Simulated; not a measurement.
Fe3Ge:

```
Ge Fe
1.0
     0.00000    2.87559    2.87559
     2.87559    0.00000    2.87559
     2.87559    2.87559    0.00000
Ge Fe
1 3
Direct
  0.00000 0.00000 0.00000
  0.75000 0.75000 0.75000
  0.25000 0.25000 0.25000
  0.50000 0.50000 0.50000
```

The cell comes from a database or a generator and needn't be the stable form of this composition.

Base run:

| Property | Result |
| --- | --- |
| Program | unnamed code |
| Functional | r2SCAN |
| Potentials or basis | all-electron LAPW, scalar-relativistic |
| Cutoff | 282 eV |
| Density cutoff | 1129 eV |
| Basis error allowed | 0.002 eV/atom |
| k mesh | 8 × 8 × 8 |
| Occupations | fermi-dirac, width 0.05 eV |
| Spin | collinear spin, ferromagnetic start |
| Starting moments | [0.0, 3.0, 3.0, 3.0] μB |

Its results: pressure -0.5 GPa; net moment 7.08 μB per cell; site moments Ge -0.09; Fe +2.38, +2.69 μB.

Problem. The run is repeated on the same cell with these changes: functional from r2SCAN to LDA. What comes out?

Solution. Pressure -19.2 GPa; net moment 5.18 μB per cell; site moments Ge -0.06; Fe +1.37, +2.57 μB.

Not every run made on this cell is shown here.

Wall times with 4 atoms in the input: LDA band structure, 22 s; r2SCAN band structure, 34 s. They ran on 4 threads of Arm Neoverse V2. The times give a sense of scale, and aren't a controlled comparison. The hosts were shared, so the times are rough. The program was a development build.
